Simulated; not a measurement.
# SiRu (P2_13): further runs

One crystal, SiRu, is run at these levels: PBEsol; tasks: single point.

Program: an electronic-structure code. These are calculated values, not measurements. Logs are shortened: lines on timing, memory, paths and dates and some standing lists are left out, and cuts for length are marked.

## (1) Starting point

It takes space group P2_13 (No. 198, cubic). The conventional cell has a = 4.709 Å, b = 4.709 Å, c = 4.709 Å, α = 90.00°, β = 90.00°, γ = 90.00°. Around Ru (site symmetry 3) lie 7 Si at 2.38 to 2.70 Å. Si (site symmetry 3) is surrounded by 7 Ru at 2.38 to 2.70 Å.

The cell comes from a database or a generator and needn't be the stable form of this composition.

## (2) Single point, PBEsol, 12.27 Å³/atom (volume scaled by 0.94)

input.yaml reads:

```yaml
crystal:
  lattice:
    - [4.6124746258, 0.0, 0.0]
    - [0.0, 4.6124746258, 0.0]
    - [0.0, 0.0, 4.6124746258]
  atoms:
    - { symbol: Ru, position: [0.12940551, 0.12940551, 0.12940551] }
    - { symbol: Ru, position: [0.37059449, 0.87059449, 0.62940551] }
    - { symbol: Ru, position: [0.62940551, 0.37059449, 0.87059449] }
    - { symbol: Ru, position: [0.87059449, 0.62940551, 0.37059449] }
    - { symbol: Si, position: [0.83757773, 0.83757773, 0.83757773] }
    - { symbol: Si, position: [0.66242227, 0.16242227, 0.33757773] }
    - { symbol: Si, position: [0.33757773, 0.66242227, 0.16242227] }
    - { symbol: Si, position: [0.16242227, 0.33757773, 0.66242227] }
kpoints:
  mp_grid: { grid: [6, 6, 6] }
scf:
  occupations: { method: fermi_dirac, width: 0.05 }
hamiltonian:
  xc: pbesol
  pseudopotentials: { kind: all_electron, lapw: { basis_error: 0.001 } }
output:
  forces: true
  stress: true
  eigenvalues: true
```

Potentials or basis: all-electron LAPW, scalar-relativistic.

On the command line:

```sh
$ dft run input.yaml --threads 4 --pin off --max-ram 12288MiB --backend cpu --events-out ev --progress --plain --runs-dir out
```

What it wrote:

```text
Warning: RAYON_NUM_THREADS=4 ignored (pool sized by the plan → 4); use --threads N
LAPW: plane waves up to 8.927 Å⁻¹, error target 1.0e-3 eV per atom; small_component_spin mean_spin; Si in spheres of 1.054 Å, 12 of its electrons in bands, Dirac shells []; Ru in spheres of 1.278 Å, 32 of its electrons in bands, Dirac shells [] (how accurate: hamiltonian.pseudopotentials.lapw.basis_error, Limitations)
Engine: dft, aarch64-unknown-linux-gnu
Pseudopotentials: kind: all_electron
Pseudopotential: Ru, LAPW, valence charge 32, lapw/all_electron/scalar/gaussian/Ru, Koelling and Harmon's equation, gaussian nucleus
Pseudopotential: Si, LAPW, valence charge 12, lapw/all_electron/scalar/gaussian/Si, Koelling and Harmon's equation, gaussian nucleus
Functional definition: PBEsol
  exchange = pbesol_x
  correlation = pbesol_c
Crystal: 8 atoms, lattice volume = 98.130 Å³
Basis set: ecut = 303.5954075419969 eV, 1189 PW (Γ), exchange–correlation at level 2
Bands: 106, of which v1, the nominal top of the filled ones, is band 88 counted from 1 (87 counted from 0)
Symmetry: 12 space group operations
Space group: P213 (ITA 198), of the structure as read, at distance tolerance 4.6e-5 Å
k-points: 24 of 216 (time reversal used)
Non-local potential: Ru, projectors of the file, none
Non-local potential: Si, projectors of the file, none
Initial density: superposition of atomic densities (chi_scale 0.1, normalization cell, long waves kept (reshape's long-wave potential 0.00 eV rms))
Initial wavefunctions: plane waves of lowest kinetic energy (no species holds an atomic orbital)
Functional: x = pbesol(κ = 0.804, μ = 0.12345679012345678), c = pbesol(β = 0.046)
iter 1 solved again at ethr=1.83e-3 eV; its pass at ethr=1.00e-1 eV (dr2=3.22e0 eV) is discarded
SCF iter   1: F=—  HF=-524452.365345 eV  |F-HF|=—  |Δ(HF+E_count)|=         —  Δρ=6.16e-2  dr2=3.23e0  ethr=1.83e-3  ⟨swp⟩=2.0  Hψ=15937  notcnv=0
preconditioner: auto → Resta (q_TF=auto, 3.007 Å⁻¹)  ε∞=7.9  [insulator: Δε(μ)=0.636 eV  Ē_g=9.910 eV  σ=0.050 eV  W_gap=1.00  n_scr=32 (ndim 8)  ℏωp=26.0 eV  f_vac=0.000  D(μ)=0.02/eV (n_scr^D=0)  ε∞_Penn≈7.9]
SCF iter   2: F=—  HF=-524450.431540 eV  |F-HF|=—  |Δ(HF+E_count)|=    1.93e0  Δρ=3.45e-2  dr2=2.11e0  ethr=1.83e-3  ⟨swp⟩=3.0  Hψ=7446  notcnv=0
SCF iter   3: F=—  HF=-524449.471868 eV  |F-HF|=—  |Δ(HF+E_count)|=   9.60e-1  Δρ=2.06e-2  dr2=3.91e-1  ethr=1.20e-3  ⟨swp⟩=2.0  Hψ=6869  notcnv=0
iter 4 solved again at ethr=9.99e-6 eV; its pass at ethr=2.22e-4 eV (dr2=1.76e-2 eV) is discarded
SCF iter   4: F=—  HF=-524449.319053 eV  |F-HF|=—  |Δ(HF+E_count)|=         —  Δρ=3.64e-3  dr2=1.75e-2  ethr=9.99e-6  ⟨swp⟩=2.0  Hψ=12833  notcnv=0
the basis was enlarged: its passes take 2.3 MiB over the memory plan, 4 of 4 planned eigensolver slots
SCF iter   5: F=—  HF=-524449.316311 eV  |F-HF|=—  |Δ(HF+E_count)|=   2.74e-3  Δρ=1.78e-3  dr2=3.82e-3  ethr=9.95e-6  ⟨swp⟩=2.0  Hψ=7217  notcnv=0
SCF iter   6: F=—  HF=-524449.314132 eV  |F-HF|=—  |Δ(HF+E_count)|=   2.18e-3  Δρ=7.05e-4  dr2=6.30e-4  ethr=2.17e-6  ⟨swp⟩=2.0  Hψ=7217  notcnv=0
SCF iter   7: F=—  HF=-524449.313746 eV  |F-HF|=—  |Δ(HF+E_count)|=   3.86e-4  Δρ=1.51e-4  dr2=2.83e-5  ethr=3.58e-7  ⟨swp⟩=2.0  Hψ=7217  notcnv=0
SCF iter   8: F=—  HF=-524449.313737 eV  |F-HF|=—  |Δ(HF+E_count)|=   8.91e-6  Δρ=1.85e-5  dr2=2.10e-7  ethr=1.61e-8  ⟨swp⟩=2.0  Hψ=7217  notcnv=0
SCF iter   9: F=-524449.313736 eV  HF=-524449.313737 eV  |F-HF|=2.07e-8  |Δ(HF+E_count)|=   3.29e-7  Δρ=7.07e-6  dr2=5.06e-8  ethr=1.19e-10  ⟨swp⟩=2.0  Hψ=7221  notcnv=0
SCF 1 converged in 9 iterations: F = -524449.313736 eV  dr2 = 5.06e-8
SCF converged after 9 iterations
Free energy (F): -524449.313736 eV
Harris-Foulkes:  -524449.313737 eV  (|F-HF|=2.07e-8)
Internal energy: -524449.305526 eV  (E = F + TS)
E sigma→0 (E₀):  -524449.309631 eV
Entropy (-TS):   -0.008210 eV (-1.026 meV/atom)
Fermi energy:    21.795878 eV
--- Per-component energies (eV) ---
  E_band       = -22648.444590
  E_kinetic    = 544172.056384
  E_xc         = -16547.093956
  E_electrostatic = -1052074.267954  (all electrons and nuclei)
  E_smearing   = -0.008210  (= −TS)
  E_closure    = 0.000000  (closes the sum)
  E_atoms      = -524380.228037  (free atoms, spherical and without spin; not in F)
  Σ components = -524449.313736   (vs F -524449.313736, Δ=0.00e0)
  Basis errors (estimates in eV, not in F): energy 3.5e-4 per atom: plane waves 3.1e-4 (1.7e-4 summed), levels above the bands 2.9e-77, relativity 1.5e-8, radial functions 3.8e-5, core shells 1.5e-7; eigenvalues (radial functions only) 1.1e-6; not estimated: angular momenta, meshes, grids; target (lapw.basis_error) 1.0e-3; muffin-tin radii Si 1.054 Å, Ru 1.278 Å
--- Forces (eV/Å), atoms counted from 1 ---
  atom   1  Ru     0.28730914     0.28730914     0.28730914
  atom   2  Ru    -0.28730914    -0.28730914     0.28730914
  atom   3  Ru     0.28730914    -0.28730914    -0.28730914
  atom   4  Ru    -0.28730914     0.28730914    -0.28730914
  atom   5  Si     0.15255573     0.15255573     0.15255573
  atom   6  Si    -0.15255573    -0.15255573     0.15255573
  atom   7  Si     0.15255573    -0.15255573    -0.15255573
  atom   8  Si    -0.15255573     0.15255573    -0.15255573
  max |Σ_I F_I| component: 1.39e-16 eV/Å
--- Stress (GPa, compression-positive) ---
       15.518165       0.000000      -0.000000
        0.000000      15.518165      -0.000000
       -0.000000      -0.000000      15.518165
  P = ⅓ Tr σ = 15.5182 GPa (155.182 kbar)
--- Band table (eV; the first three rows and the last of 24) ---
  k-point 0: bands = ["-421.4080", "-421.4080", "-421.4080", "-421.4080", "-421.2915", "-421.2915", "-421.2915", "-421.2915", "-421.2915", "-421.2915", "-421.2915", "-421.2915", "-247.7188", "-247.7188", "-247.7188", "-247.7188", "-247.7188", "-247.7188", "-247.7188", "-247.7188", "-247.7064", "-247.7064", "-247.7064", "-247.7064", "-247.6132", "-247.6132", "-247.6132", "-247.6132", "-247.6132", "-247.6132", "-247.6132", "-247.6132", "-112.2121", "-112.2118", "-112.2118", "-112.2118", "-68.5127", "-68.5127", "-68.5127", "-68.5116", "-68.5116", "-68.5111", "-68.5111", "-68.5111", "-68.4629", "-68.4629", "-68.4629", "-68.4617", "-50.9910", "-50.9245", "-50.9245", "-50.9245", "-21.2905", "-21.2905", "-21.2905", "-21.1287", "-21.1287", "-21.1287", "-21.0610", "-20.9298", "-20.9298", "-20.8485", "-20.8485", "-20.8485", "8.7074", "12.9932", "12.9932", "12.9932", "15.8897", "15.8897", "15.8897", "16.7276", "16.8378", "16.8378", "16.8378", "17.7015", "17.7015", "17.7029", "17.7029", "17.7029", "19.0557", "19.0557", "19.0557", "21.1858", "21.1858", "21.1858", "21.3656", "21.3656", "22.8653", "22.8653", "22.8653", "25.1698", "25.1698", "25.1698", "26.5145", "26.5145", "27.4555", "27.4555", "27.4555", "27.5327", "29.0378", "29.0378", "29.0378", "29.3171", "29.3171", "29.3171"]
  k-point 1: bands = ["-421.4080", "-421.4080", "-421.4080", "-421.4080", "-421.2915", "-421.2915", "-421.2915", "-421.2915", "-421.2915", "-421.2915", "-421.2915", "-421.2915", "-247.7188", "-247.7188", "-247.7188", "-247.7188", "-247.7188", "-247.7188", "-247.7188", "-247.7188", "-247.7064", "-247.7064", "-247.7064", "-247.7064", "-247.6132", "-247.6132", "-247.6132", "-247.6132", "-247.6132", "-247.6132", "-247.6132", "-247.6132", "-112.2121", "-112.2118", "-112.2118", "-112.2117", "-68.5130", "-68.5128", "-68.5124", "-68.5116", "-68.5115", "-68.5112", "-68.5112", "-68.5111", "-68.4630", "-68.4629", "-68.4627", "-68.4618", "-50.9876", "-50.9352", "-50.9234", "-50.9182", "-21.3185", "-21.2966", "-21.2499", "-21.1662", "-21.1428", "-21.0754", "-21.0706", "-20.9274", "-20.9168", "-20.8581", "-20.8574", "-20.8452", "8.9190", "12.3248", "13.0187", "13.5061", "15.1182", "16.0582", "16.3937", "16.4572", "16.5841", "16.9164", "17.4209", "17.5078", "17.5650", "17.7161", "17.8925", "17.9116", "18.7858", "19.1750", "19.3849", "20.7001", "20.7811", "21.2369", "21.3581", "21.6740", "22.3999", "22.7171", "23.4097", "24.8672", "25.0744", "25.3388", "26.0823", "26.5396", "27.0562", "27.1674", "27.6144", "28.1768", "28.1886", "28.6408", "29.0466", "29.6871", "29.7756", "31.0399"]
  k-point 2: bands = ["-421.4080", "-421.4080", "-421.4080", "-421.4080", "-421.2915", "-421.2915", "-421.2915", "-421.2915", "-421.2915", "-421.2915", "-421.2915", "-421.2915", "-247.7188", "-247.7188", "-247.7188", "-247.7188", "-247.7188", "-247.7188", "-247.7188", "-247.7188", "-247.7064", "-247.7064", "-247.7064", "-247.7064", "-247.6132", "-247.6132", "-247.6132", "-247.6132", "-247.6132", "-247.6132", "-247.6132", "-247.6132", "-112.2121", "-112.2119", "-112.2118", "-112.2117", "-68.5131", "-68.5130", "-68.5120", "-68.5115", "-68.5114", "-68.5113", "-68.5113", "-68.5111", "-68.4631", "-68.4630", "-68.4624", "-68.4619", "-50.9782", "-50.9493", "-50.9207", "-50.9163", "-21.3297", "-21.3110", "-21.2117", "-21.1735", "-21.1711", "-21.0979", "-21.0161", "-20.9288", "-20.8898", "-20.8781", "-20.8692", "-20.8501", "9.5242", "11.4383", "13.1263", "13.6683", "14.7788", "15.8169", "16.4704", "16.5046", "16.7564", "16.9985", "17.4273", "17.5804", "17.7171", "17.7454", "18.1766", "18.3548", "18.7807", "19.1700", "19.4211", "19.8489", "20.5997", "20.9596", "21.4079", "21.6248", "22.1145", "22.3507", "23.8825", "24.6774", "24.7214", "25.3520", "26.0007", "26.6964", "26.9043", "27.1719", "27.6583", "28.2738", "28.2747", "28.5583", "28.8362", "30.1654", "30.4567", "31.1152"]
  k-point 23: bands = ["-421.4080", "-421.4080", "-421.4080", "-421.4080", "-421.2915", "-421.2915", "-421.2915", "-421.2915", "-421.2915", "-421.2915", "-421.2915", "-421.2915", "-247.7188", "-247.7188", "-247.7188", "-247.7188", "-247.7188", "-247.7188", "-247.7188", "-247.7188", "-247.7064", "-247.7064", "-247.7064", "-247.7064", "-247.6132", "-247.6132", "-247.6132", "-247.6132", "-247.6132", "-247.6132", "-247.6132", "-247.6132", "-112.2119", "-112.2119", "-112.2119", "-112.2119", "-68.5127", "-68.5127", "-68.5127", "-68.5127", "-68.5110", "-68.5110", "-68.5110", "-68.5110", "-68.4626", "-68.4626", "-68.4626", "-68.4626", "-50.9410", "-50.9410", "-50.9410", "-50.9410", "-21.2804", "-21.2804", "-21.2804", "-21.2804", "-21.0582", "-21.0582", "-21.0582", "-21.0582", "-20.8452", "-20.8452", "-20.8452", "-20.8452", "12.3508", "12.3508", "12.3508", "12.3508", "15.1658", "15.1658", "15.1658", "15.1658", "17.2074", "17.2074", "17.2074", "17.2074", "17.3910", "17.3910", "17.3910", "17.3910", "20.0635", "20.0635", "20.0635", "20.0635", "20.5351", "20.5351", "20.5351", "20.5351", "22.4659", "22.4659", "22.4659", "22.4659", "26.2027", "26.2027", "26.2027", "26.2027", "27.8122", "27.8122", "27.8122", "27.8122", "30.4162", "30.4162", "30.4162", "30.4162", "33.3629", "33.3629"]
```

It took 56 s on 4 threads of Arm Neoverse V2, shared host; peak memory 1.2 GiB.

What came out:

```yaml
Free_energy: -524449.3137 eV
Pressure: 15.5 GPa
Largest_force: 0.498 eV/Å
Band_gap_on_the_k_mesh: 0.28 eV, indirect (least direct gap 0.35 eV)
```

## (3) Single point, PBEsol, 12.53 Å³/atom (volume scaled by 0.96)

input.yaml, as its differences from that of step 2:

```diff
@@ -2,5 +2,5 @@
   lattice:
-    - [4.6124746258, 0.0, 0.0]
-    - [0.0, 4.6124746258, 0.0]
-    - [0.0, 0.0, 4.6124746258]
+    - [4.6449579117, 0.0, 0.0]
+    - [0.0, 4.6449579117, 0.0]
+    - [0.0, 0.0, 4.6449579117]
   atoms:
```

Potentials or basis: all-electron LAPW, scalar-relativistic.

On the command line:

```sh
$ dft run input.yaml --threads 4 --pin off --max-ram 12288MiB --backend cpu --events-out ev --progress --plain --runs-dir out
```

Wall time 60 s (4 threads of Arm Neoverse V2, shared host); peak memory 1.2 GiB.

Results (log left out):

```
Free energy            : -524449.4717 eV
Pressure               : 8.9 GPa
Largest force          : 0.335 eV/Å
Band gap on the k mesh : 0.28 eV, indirect (least direct gap 0.34 eV)
```

## (4) Single point, PBEsol, 12.79 Å³/atom (volume scaled by 0.98)

input.yaml, as its differences from that of step 3:

```diff
@@ -2,5 +2,5 @@
   lattice:
-    - [4.6449579117, 0.0, 0.0]
-    - [0.0, 4.6449579117, 0.0]
-    - [0.0, 0.0, 4.6449579117]
+    - [4.6769931165, 0.0, 0.0]
+    - [0.0, 4.6769931165, 0.0]
+    - [0.0, 0.0, 4.6769931165]
   atoms:
```

On the command line:

```sh
$ dft run input.yaml --threads 4 --pin off --max-ram 12288MiB --backend cpu --events-out ev --progress --plain --runs-dir out
```

It took 56 s on 4 threads of Arm Neoverse V2, shared host; peak memory 1.2 GiB.

Results (log left out):

```
Free energy            : -524449.5474 eV
Pressure               : 2.9 GPa
Largest force          : 0.185 eV/Å
Band gap on the k mesh : 0.27 eV, indirect (least direct gap 0.33 eV)
```

## (5) Single point, PBEsol, 13.05 Å³/atom

input.yaml, as its differences from that of step 4:

```diff
@@ -2,5 +2,5 @@
   lattice:
-    - [4.6769931165, 0.0, 0.0]
-    - [0.0, 4.6769931165, 0.0]
-    - [0.0, 0.0, 4.6769931165]
+    - [4.70859538, 0.0, 0.0]
+    - [0.0, 4.70859538, 0.0]
+    - [0.0, 0.0, 4.70859538]
   atoms:
```

On the command line:

```sh
$ dft run input.yaml --threads 4 --pin off --max-ram 12288MiB --backend cpu --events-out ev --progress --plain --runs-dir out
```

Wall time 57 s (4 threads of Arm Neoverse V2, shared host); peak memory 1.1 GiB.

It converged, with:

```
Free energy            : -524449.5498 eV
Pressure               : -2.4 GPa
Largest force          : 0.045 eV/Å
Band gap on the k mesh : 0.27 eV, indirect (least direct gap 0.33 eV)
```

## (6) Single point, PBEsol, 13.31 Å³/atom (volume scaled by 1.02)

input.yaml, as its differences from that of step 5:

```diff
@@ -2,5 +2,5 @@
   lattice:
-    - [4.70859538, 0.0, 0.0]
-    - [0.0, 4.70859538, 0.0]
-    - [0.0, 0.0, 4.70859538]
+    - [4.7397790396, 0.0, 0.0]
+    - [0.0, 4.7397790396, 0.0]
+    - [0.0, 0.0, 4.7397790396]
   atoms:
```

Potentials or basis: all-electron LAPW, scalar-relativistic.

On the command line:

```sh
$ dft run input.yaml --threads 4 --pin off --max-ram 12288MiB --backend cpu --events-out ev --progress --plain --runs-dir out
```

Run time: 48 s. Hardware: 4 threads of Arm Neoverse V2, shared host; peak memory 1 GiB.

The run converged. Its results:

```yaml
Free_energy: -524449.4865 eV
Pressure: -7.2 GPa
Largest_force: 0.084 eV/Å
Band_gap_on_the_k_mesh: 0.26 eV, indirect (least direct gap 0.32 eV)
```

## (7) Single point, PBEsol, 13.57 Å³/atom (volume scaled by 1.04)

input.yaml, as its differences from that of step 6:

```diff
@@ -2,5 +2,5 @@
   lattice:
-    - [4.7397790396, 0.0, 0.0]
-    - [0.0, 4.7397790396, 0.0]
-    - [0.0, 0.0, 4.7397790396]
+    - [4.770557688, 0.0, 0.0]
+    - [0.0, 4.770557688, 0.0]
+    - [0.0, 0.0, 4.770557688]
   atoms:
```

On the command line:

```sh
$ dft run input.yaml --threads 4 --pin off --max-ram 12288MiB --backend cpu --events-out ev --progress --plain --runs-dir out
```

It took 47 s on 4 threads of Arm Neoverse V2, shared host; peak memory 1 GiB.

The run converged. Its results:

| Item | Value |
| --- | --- |
| Free energy | -524449.3645 eV |
| Pressure | -11.4 GPa |
| Largest force | 0.204 eV/Å |
| Band gap on the k mesh | 0.26 eV, indirect (least direct gap 0.31 eV) |

## (8) Single point, PBEsol, 13.83 Å³/atom (volume scaled by 1.06)

input.yaml, as its differences from that of step 7:

```diff
@@ -2,5 +2,5 @@
   lattice:
-    - [4.770557688, 0.0, 0.0]
-    - [0.0, 4.770557688, 0.0]
-    - [0.0, 0.0, 4.770557688]
+    - [4.800944225, 0.0, 0.0]
+    - [0.0, 4.800944225, 0.0]
+    - [0.0, 0.0, 4.800944225]
   atoms:
```

On the command line:

```sh
$ dft run input.yaml --threads 4 --pin off --max-ram 12288MiB --backend cpu --events-out ev --progress --plain --runs-dir out
```

Run time: 46 s. Hardware: 4 threads of Arm Neoverse V2, shared host; peak memory 1 GiB.

The run converged. Its results:

| Quantity | Value |
| --- | --- |
| Free energy | -524449.1902 eV |
| Pressure | -15.2 GPa |
| Largest force | 0.315 eV/Å |
| Band gap on the k mesh | 0.25 eV, indirect (least direct gap 0.31 eV) |
